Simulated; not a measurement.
## ZrO₂, a database entry at a rescaled volume

```yaml
crystal:
  lattice:
    - [5.20071, 0.00000, 0.00000]
    - [0.00000, 4.95529, 0.00000]
    - [-0.93587, 0.00000, 5.22227]
  atoms:
    - { symbol: Zr, position: [0.27580, 0.04110, 0.20820] }
    - { symbol: Zr, position: [0.72420, 0.54110, 0.29180] }
    - { symbol: Zr, position: [0.72420, 0.95890, 0.79180] }
    - { symbol: Zr, position: [0.27580, 0.45890, 0.70820] }
    - { symbol: O, position: [0.07030, 0.33590, 0.34060] }
    - { symbol: O, position: [0.92970, 0.83590, 0.15940] }
    - { symbol: O, position: [0.92970, 0.66410, 0.65940] }
    - { symbol: O, position: [0.07030, 0.16410, 0.84060] }
    - { symbol: O, position: [0.44230, 0.75490, 0.47890] }
    - { symbol: O, position: [0.55770, 0.25490, 0.02110] }
    - { symbol: O, position: [0.55770, 0.24510, 0.52110] }
    - { symbol: O, position: [0.44230, 0.74510, 0.97890] }
```

Level: r2SCAN, no spin polarisation; 500 eV; 5×5×5 Γ-centred mesh; cold occupations (width 0.1792 eV); the program, fixed geometry.

Q: Describe some of the short contacts.

A: Zr–O at 2.01 Å: least valence density 0.81 e/Å³ and ELF 0.25 there. These are pseudo-fields; inside the PAW spheres they differ from the all-electron ones.

Q: What is the character of the valence top and the conduction bottom?

A: Within 0.7 eV of the edges, the states project mainly on O p (94 %) below the gap and on Zr d (85 %) above it.

Q: Which atom feels the largest force, and which way?

A: The largest is on O12 (and as large on other atoms): 0.30 eV/Å, components (0.28, -0.04, 0.10). It makes 115° with the line to a nearest neighbour, Zr4 at 2.09 Å.

Q: What is the band gap?

A: The gap is 4.15 eV, indirect (the least direct gap found is 4.17 eV).

Origin: a database entry at a rescaled volume. Caveats: atoms or cell far from equilibrium; wide smearing.

The run behind this (12 atoms in its input) took 1.7 min on one thread (processor not recorded). The program was a development build.
